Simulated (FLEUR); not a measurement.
Runs of FLEUR MaX-R8.1 (patched build s14) on SnS. The structure is cubic, space group Fm-3m (No. 225). Conventional cell: a = 5.800 Å, b = 5.800 Å, c = 5.800 Å, α = 90.00°, β = 90.00°, γ = 90.00°. Around Sn (site symmetry m-3m) lie 6 S at 2.90 Å. S (site symmetry m-3m) has 6 Sn at 2.90 Å as nearest neighbours. Measurements of this composition are mostly on another form, of space group No. 62.

| task | level | k mesh | gmax | muffin-tin radii | max iterations | mixing factor | mixer | kmax | mesh quality | gap on the mesh (eV) | V0 of scaled cells (Å³/atom) | B0 (GPa) |
| --- | --- | --- | --- | --- | --- | --- | --- | --- | --- | --- | --- | --- |
| single point | HSE06 | 4 × 4 × 4 | 13.2 1/bohr | Sn 2.66, S 2.31 bohr | 30 | 0.05 | Anderson | 4.24 1/bohr | coarse | 0.54 | - | - |
| single point | PBEsol | 8 × 8 × 8 | 13.6 1/bohr | Sn 2.66, S 2.24 bohr | 60 | 0.05 | Anderson | 4.38 1/bohr | not flagged | 0.66 | - | - |
| equation of state | PBEsol | 8 × 8 × 8 | 13.6 1/bohr | Sn 2.66, S 2.24 bohr | - | - | - | 4.38 1/bohr | not flagged | - | (b) | (a) |
| equation of state | LDA | 8 × 8 × 8 | 13.6 1/bohr | Sn 2.66, S 2.24 bohr | - | - | - | 4.38 1/bohr | not flagged | - | 23.02 | 66 |

Alike in all rows: potentials or basis all-electron, FLAPW; no spin polarisation; cell as given; smearing fermi-dirac 0.05 eV.

**Question.** Fill in the values left out.

**Answer.** (a) 61; (b) 23.65.

Caveats: some runs use coarse meshes; spin-orbit coupling is left out, which moves the levels of the heavy elements (some runs); core states are solved in the semilocal potential (some runs).

A k mesh can miss the band edges, and the runs leave out spin-orbit coupling on Sn.

The runs were made with more than one version of the program.

Wall times with 2 atoms in the input, where recorded: PBEsol single point, 32 s on one thread of Intel Xeon 6975P-C (Granite Rapids); HSE06 single point, 11 min on 2 threads of AMD EPYC 7R13 (Zen 3). Launch command of the longer: `inpgen -f crystal.txt -profile fastHighL; OMP_NUM_THREADS=2 fleur -warn_only`. Each time covers all that its run computed. The hosts were shared with other jobs.
